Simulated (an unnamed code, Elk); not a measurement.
**Density of states of EuN**

```
Eu N
1.0
     0.00000    2.50700    2.50700
     2.50700    0.00000    2.50700
     2.50700    2.50700    0.00000
Eu N
1 1
Direct
  0.00000 0.00000 0.00000
  0.50000 0.50000 0.50000
```

The cell is COD entry 9008631, as deposited and not checked against the literature; nothing was relaxed.

Where the f shell is localised, expect the real compound to differ from this run without U.

Runs of this kind can end on a higher state of the open shell or of the magnetic order, so this needn't be the ground state of the method.

Spin–orbit coupling is left out, though it moves levels of the heavy atoms by tenths of an eV or more.

All numbers below come from Elk 11.2.3 with local patches, DFT, PBE, all-electron APW+lo, Dirac cores, scalar-relativistic bands.

Settings: a Γ-centred 11×11×11 k mesh, Fermi–Dirac smearing of 0.0544 eV, R·Kmax = 8 on the mean sphere radius, lmax = 10, spin-polarised from start moments Eu1 up, ending with a cell moment of 6.00 μB; the unnamed code's LAPW agrees with Elk's plain run of this crystal in finding no gap and within 0.2 μB a magnetic atom in the moment (where the two part, Elk's levels and gaps are left out).

Q: Which of the resolved shells contributes most within 0.3 eV of the Fermi level?

A: Eu f, with 83 % of all states there; N p follows with 6 %.

Q: Where is the centre of the filled Eu f states between -15 eV and the top of the filled states?

A: -0.53 eV from the Fermi level.

Q: Tabulate the density of states.

A: States per eV and cell, averaged over 0.6 eV, from -12.5 to 6.4 eV, with energies (bin centres) from the Fermi level; empty bins are left out. The partial columns, the largest 5 alone, are parts inside the muffin-tin spheres by angular momentum, or the part between the spheres (interstitial), summed over atoms of an element and both spins.
```
E (eV)  spin-up  spin-down  Eu f  interstitial   N p  Eu d   N s
 -12.3     0.04       0.26  0.00          0.07  0.00  0.01  0.20
 -11.7     0.60       0.86  0.01          0.31  0.00  0.04  0.96
 -11.1     0.94       0.56  0.01          0.30  0.00  0.03  0.99
 -10.5     0.14       0.04  0.00          0.03  0.00  0.00  0.12
  -3.6     0.03       0.02  0.00          0.03  0.02  0.01  0.00
  -3.0     0.36       0.31  0.02          0.29  0.25  0.06  0.00
  -2.4     0.74       0.76  0.07          0.59  0.60  0.13  0.01
  -1.9     1.21       1.23  0.20          0.78  1.09  0.28  0.01
  -1.3     2.44       1.63  0.77          1.12  1.69  0.32  0.01
  -0.7     4.88       1.22  4.43          0.60  0.83  0.11  0.00
  -0.1     6.43       0.02  5.81          0.27  0.21  0.12  0.00
   0.5     1.00       0.00  0.59          0.14  0.19  0.07  0.00
   1.0     0.22       0.01  0.10          0.04  0.07  0.02  0.00
   1.6     0.10       0.09  0.02          0.07  0.03  0.06  0.00
   2.2     0.17       0.21  0.05          0.15  0.04  0.12  0.00
   2.8     0.24       0.46  0.18          0.25  0.05  0.20  0.00
   3.3     0.35       1.01  0.66          0.35  0.07  0.27  0.00
   3.9     0.44       6.70  6.32          0.42  0.09  0.28  0.00
   4.5     0.44       4.05  3.84          0.25  0.11  0.26  0.01
   5.1     0.45       0.81  0.45          0.29  0.13  0.35  0.02
   5.7     0.75       0.67  0.20          0.42  0.19  0.54  0.02
   6.2     0.97       0.61  0.09          0.49  0.20  0.69  0.04
```

Wall times with 2 atoms in the input: unnamed code, 74 s on one thread of Arm Neoverse V2. Some hosts were shared, so the times are rough. The unnamed code was a development build.
